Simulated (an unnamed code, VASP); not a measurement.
# Two plane-wave programs on LiTaO3

```xyz
10
Lattice="2.5770 1.4878 4.5943 -2.5770 1.4878 4.5943 0.0000 -2.9757 4.5943" Properties=species:S:1:pos:R:3 pbc="T T T"
Ta    0.0000    0.0000    6.8791
Ta    0.0000    0.0000   13.7706
O    -1.6422    0.2208    5.9294
O     1.0123    1.3118    5.9294
O     0.6299   -1.5326    5.9294
O     1.5647   -0.1760    8.2266
O    -0.6299    1.4430    8.2266
O    -0.9348   -1.2670    8.2266
Li    0.0000    0.0000    3.0212
Li    0.0000    0.0000    9.9127
```

Alike in both runs: task relaxation of cell and atoms; functional BLYP; k mesh 5 × 5 × 5; occupations fermi-dirac, width 0.05 eV; no spin polarisation.

|  | VASP | unnamed code |
| --- | --- | --- |
| version | VASP 6.6.1 | unnamed code |
| potentials or method | VASP PAW PBE potentials, release 64 (Ta_pv, O, Li_sv) | unnamed-code PAW |
| plane-wave cutoff (eV) | 600 | 420 |
| valence electrons in the cell | 64 | 68 |

|  | VASP | unnamed code | unnamed code less VASP |
| --- | --- | --- | --- |
| gap on the k mesh at the Fermi level, each at its own relaxed structure (eV) | 3.63 | 3.72 | +0.095 |
| relaxed volume (Å³/atom) | 11.14 | 11.10 | -0.037 |
| relaxed cell length with the largest relative difference (Å) | 5.580 | 5.573 | -0.0075 |
| energy change over the relaxation (meV/atom) | -19 | -15 | +4.1 |

The two sets of potentials don't hold the same shells in valence.

Caveats: spin-orbit coupling is left out, which moves the levels of the heavy elements; the cutoff is under 1.25 times the usual one of these potentials, so pressure, stress and relaxed cells hold a basis-set (Pulay) error (VASP); the PAW data sets were made with another functional, which shifts forces and pressure a little (VASP); an odd mesh through Γ misses points on the zone boundary, where band edges often lie (VASP); odd divisions of the mesh miss points on the zone boundary, where band edges often lie, so the gap on the mesh can be too wide (unnamed code); the plane-wave basis is chosen anew once the cell has moved, so the energies of steps on either side of that aren't comparable (unnamed code); the pressure holds a Pulay correction of +0.8 GPa for the finite cutoff (unnamed code). Zero-point motion and thermal expansion aren't in these numbers.

Time and hardware:

|  | VASP | unnamed code |
| --- | --- | --- |
| wall time | not given | 34 s |
| run on | 1 core | 4 threads |
| processor | Intel Xeon 6975P-C (Granite Rapids) | Arm Neoverse V1 |
| launch command | `mpirun -np 1 vasp_std > vasp.out` | `dft run input.yaml --threads 4 --pin off --max-ram 11264MiB --backend cpu --events-out ev --progress --plain --runs-dir out` |

Each time is that of a single run on a shared host, so it is rough. The unnamed code's time covers its whole relaxation, of 11 steps. The unnamed code was a development build.
